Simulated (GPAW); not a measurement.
A run of GPAW 26.7.0:

File run.py:

```python
from ase import Atoms
from ase.dft.bandgap import bandgap
from ase.io import write
from ase.units import GPa
from gpaw import GPAW, PW

atoms = Atoms(['Ta', 'Ta', 'Ta', 'Ta', 'Se', 'Se'],
              cell=[[3.375, 0.0, 0.0],
                    [0.0, 3.375, 0.0],
                    [0.0, 0.0, 9.832]],
              scaled_positions=[[0.0, 0.5, 0.9224],
                                [0.5, 0.0, 0.0776],
                                [0.0, 0.5, 0.2447],
                                [0.5, 0.0, 0.7553],
                                [0.0, 0.5, 0.6335],
                                [0.5, 0.0, 0.3665]],
              pbc=True)

calc = GPAW(mode=PW(600),
            xc='MGGA_X_R2SCAN+MGGA_C_R2SCAN',
            kpts={'size': (5, 5, 2), 'gamma': True},
            occupations={'name': 'fermi-dirac', 'width': 0.05},
            nbands=56,
            convergence={'density': 1e-05, 'energy': 1e-05},
            maxiter=150,
            txt='gpaw.txt')
atoms.calc = calc
energy = atoms.get_potential_energy()
forces = atoms.get_forces()
stress = atoms.get_stress()
calc.write('gs.gpw')
write('result.traj', atoms)
print(f'Energy: {energy:.6f} eV')
print('Forces (eV/A):')
print(forces.round(4))
print('Stress (GPa):', (stress / GPa).round(3))
print('Fermi level:', round(calc.get_fermi_level(), 4), 'eV')
print(f'Gap: {bandgap(calc)[0]:.4f} eV, direct: {bandgap(calc, direct=True)[0]:.4f} eV')

path = atoms.cell.bandpath('GXMGZRAZ,XR,MA', npoints=80, eps=1e-4)
bs_calc = calc.fixed_density(kpts=path, symmetry='off', nbands=82,
                             convergence={'bands': 'CBM+6.0', 'eigenstates': 1e-6}, txt='bands.txt')
bs = bs_calc.band_structure()
bs.write('bs.json')
print(f'Gap on the path: {bandgap(bs_calc)[0]:.4f} eV')
```

Potentials or basis: GPAW PAW data sets (gpaw-data 1.2.1), pw.

Command:

```console
$ OMP_NUM_THREADS=1 python run.py
```

Hardware: 1 thread of Arm Neoverse V2, with other jobs on the host.

Q: How long does it take, and how much memory?

A: Run time: 8.2 min on 1 thread of Arm Neoverse V2, with other jobs on the host, peak memory 0.89 GiB. Counts: scf iterations 19, plane waves 3776, bands 56, k points 12.
